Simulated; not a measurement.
## Trial inputs on NiHg4

The reference input for the program (plane-wave DFT with PAW):

```yaml
crystal:
  lattice:
    - [-3.0471209603, 3.0471209603, 3.0471209603]
    - [3.0471209603, -3.0471209603, 3.0471209603]
    - [3.0471209603, 3.0471209603, -3.0471209603]
  atoms:
    - { symbol: Ni, position: [0.0, 0.0, 0.0], spin: 2.0 }
    - { symbol: Hg, position: [0.0, 0.0, 0.5] }
    - { symbol: Hg, position: [0.5, 0.0, 0.0] }
    - { symbol: Hg, position: [0.5, 0.5, 0.5] }
    - { symbol: Hg, position: [0.0, 0.5, 0.0] }
basis:
  ecutwfc: 420
kpoints:
  mp_grid: { grid: [4, 4, 4] }
hamiltonian:
  xc: pbe
scf:
  occupations: { method: gaussian, width: 0.1 }
  lower_state_search: "off"
output:
  forces: true
  stress: true
  eigenvalues: true
  populations: true
magnetization:
  spin_polarized: true
```

Command:

```bash
dft run input.yaml --threads 1 --pin off --max-ram 1331MiB --backend cpu --events-out ev --progress --plain --runs-dir out
```

The run converges in 16 SCF iterations on 8 irreducible k-points: pressure 2.09 GPa, no gap, cell moment 0.00 μB. It warns that the starting moments were lost.

The inputs are trials, many of them unsound on purpose. Their numbers show the effect of the settings and aren't properties of the material. Each trial's input is given as a difference from the reference's; energies are extrapolated to zero smearing where there is one, and pressure is positive in compression.

Trial 1:

```diff
 crystal:
   lattice:
-    - [-3.0471209603, 3.0471209603, 3.0471209603]
-    - [3.0471209603, -3.0471209603, 3.0471209603]
-    - [3.0471209603, 3.0471209603, -3.0471209603]
+    - [-2.8227910869, 2.8227910869, 2.8227910869]
+    - [2.8227910869, -2.8227910869, 2.8227910869]
+    - [2.8227910869, 2.8227910869, -2.8227910869]
   atoms:
-    - { symbol: Ni, position: [0.0, 0.0, 0.0], spin: 2.0 }
+    - { symbol: Ni, position: [0.0, 0.0, 0.0] }
 basis:
-  ecutwfc: 420
+  ecutwfc: -300
+  ecutrho_ratio: 8
 kpoints:
-  mp_grid: { grid: [4, 4, 4] }
+  mp_grid: { kspacing: 0.51 }
 scf:
-  lower_state_search: "off"
+  max_iter: 77
 output:
-  populations: true
-magnetization:
-  spin_polarized: true
```

What happens?

The program refuses the input:

```text
Error: invalid value for `basis.ecutwfc`: must be finite and > 0; got -300 eV
```

Next try, with these keys changed back:

```diff
 basis:
-  ecutwfc: -300
+  ecutwfc: 420
```

The run converges in 8 SCF iterations on 8 irreducible k-points: energy 385 meV per atom above the reference, pressure 31.44 GPa, no gap.

Trial 2:

```diff
 crystal:
   atoms:
-    - { symbol: Ni, position: [0.0, 0.0, 0.0], spin: 2.0 }
+    - { symbol: Ni, position: [0.0, 0.0, 0.0] }
 kpoints:
-  mp_grid: { grid: [4, 4, 4] }
+  mp_grid: { grid: [1, 1, 1] }
 hamiltonian:
+  dispersion: d3bjatm
 scf:
-  occupations: { method: gaussian, width: 0.1 }
-  lower_state_search: "off"
+  occupations: { method: methfessel_paxton }
 output:
-  populations: true
-magnetization:
-  spin_polarized: true
```

What does the program give?

The run converges in 13 SCF iterations on 1 irreducible k-point: pressure 12.08 GPa, gap on the sampled k-points 0.67 eV (the reference is a metal, so it comes from the sampling or the changed settings).

Trial 3:

```diff
 crystal:
   atoms:
-    - { symbol: Ni, position: [0.0, 0.0, 0.0], spin: 2.0 }
+    - { symbol: Ni, position: [0.0, 0.0, 0.0], spin: 3.0 }
 basis:
-  ecutwfc: 420
+  ecutwfc: 30
+  precision: f64
 kpoints:
-  mp_grid: { grid: [4, 4, 4] }
+  mp_grid: { kspacing: 1.0 }
 hamiltonian:
-  xc: pbe
+  xc: pbesol
 scf:
+  max_iter: 30
+  convergence: { dr2_threshold: "1e-10 eV" }
+relax:
+  adjacent_minimum: "off"
+  f_tol: 0.009
+  max_steps: 30
+  cell: { fix: [volume] }
```

What does the program give?

The program refuses the input:

```text
Error: inconsistent input (basis.ecutwfc, kpoints): the smallest per-k basis holds n_pw = 38 plane waves (k-point 2, counted from 0 among those solved) but the deck needs at least 51 band(s) per channel, and no run solves more bands than the smallest per-k basis has plane waves …
```

Trial 4 (volume scaled):

```diff
 crystal:
   lattice:
-    - [-3.0471209603, 3.0471209603, 3.0471209603]
-    - [3.0471209603, -3.0471209603, 3.0471209603]
-    - [3.0471209603, 3.0471209603, -3.0471209603]
+    - [-3.0399943567, 3.0399943567, 3.0399943567]
+    - [3.0399943567, -3.0399943567, 3.0399943567]
+    - [3.0399943567, 3.0399943567, -3.0399943567]
   atoms:
-    - { symbol: Ni, position: [0.0, 0.0, 0.0], spin: 2.0 }
+    - { symbol: Ni, position: [0.0, 0.0, 0.0] }
 basis:
+  precision: f64
 kpoints:
-  mp_grid: { grid: [4, 4, 4] }
+  mp_grid: { kspacing: 1.4 }
 scf:
-  occupations: { method: gaussian, width: 0.1 }
-  lower_state_search: "off"
+  occupations: { method: cold, width: "0.005 Ry" }
+  mixing: { algorithm: broyden, beta: 0.042, preconditioner: ldos }
+  initial_density: { chi_scale: 0, normalization: atom }
+  max_iter: 72
 output:
-  populations: true
-magnetization:
-  spin_polarized: true
```

How does this run end?

The run converges in 49 SCF iterations on 3 irreducible k-points: energy 252 meV per atom above the reference, pressure 5.29 GPa, no gap.

Trial 5:

```diff
 crystal:
   atoms:
-    - { symbol: Ni, position: [0.0, 0.0, 0.0], spin: 2.0 }
+    - { symbol: Ni, position: [0.0, 0.0, 0.0] }
 kpoints:
-  mp_grid: { grid: [4, 4, 4] }
+  mp_grid: { kspacing: 0.92 }
 scf:
-  lower_state_search: "off"
 output:
-  populations: true
+accuracy: medium
-magnetization:
-  spin_polarized: true
```

What happens?

The run converges in 10 SCF iterations on 3 irreducible k-points: energy 245 meV per atom above the reference, pressure 4.55 GPa, no gap.

Trial 6:

```diff
 crystal:
   atoms:
-    - { symbol: Ni, position: [0.0, 0.0, 0.0], spin: 2.0 }
+    - { symbol: Ni, position: [0.0, 0.0, 0.0] }
 basis:
-  ecutwfc: 420
+  ecutwfc: 470
 kpoints:
-  mp_grid: { grid: [4, 4, 4] }
+  mp_grid: { grid: [1, 1, 1] }
 hamiltonian:
-  xc: pbe
+  xc: rpbe
 scf:
-  lower_state_search: "off"
 output:
-  populations: true
-magnetization:
-  spin_polarized: true
```

How does this run end?

The run converges in 14 SCF iterations on 1 irreducible k-point: pressure 17.38 GPa, gap on the sampled k-points 0.70 eV (the reference is a metal, so it comes from the sampling or the changed settings).

Trial 7:

```diff
 crystal:
   atoms:
-    - { symbol: Ni, position: [0.0, 0.0, 0.0], spin: 2.0 }
+    - { symbol: Ni, position: [0.0, 0.0, 0.0] }
 basis:
-  ecutwfc: 420
+  ecutwfc: 170
+  precision: f64
 kpoints:
-  mp_grid: { grid: [4, 4, 4] }
+  mp_grid: { grid: [2, 2, 2] }
 hamiltonian:
-  xc: pbe
+  xc: pbesol
+  hubbard: { sites: [{ species: Hg, l: d, u_eff: 1.5 }] }
 scf:
-  occupations: { method: gaussian, width: 0.1 }
-  lower_state_search: "off"
+  occupations: { method: tetrahedron_uncorrected }
+  eigensolver: { kind: davidson, full_accuracy: true }
+  max_iter: 78
 output:
-  populations: true
-magnetization:
-  spin_polarized: true
```

What does the program give?

The run converges in 13 SCF iterations on 3 irreducible k-points: pressure -11.35 GPa (unreliable at so low a cutoff), no gap. It warns that the printed bands weren't solved further after the SCF; that the cutoff lies under the recommended one, 420 eV for these potentials; that the count of filled bands differs between k-points. Under a U the state reached may not be the lowest.

Wall-clock times with 5 atoms in the input, where recorded: PBE+D3(BJ)+ATM single point, 1.8 s; RPBE single point, 2 s; PBEsol+U single point, 4.3 s; PBE single point (4 runs), 2.2 to 15 s each. They ran on one thread (processor not recorded). This isn't a like-for-like benchmark. The program was a development build.
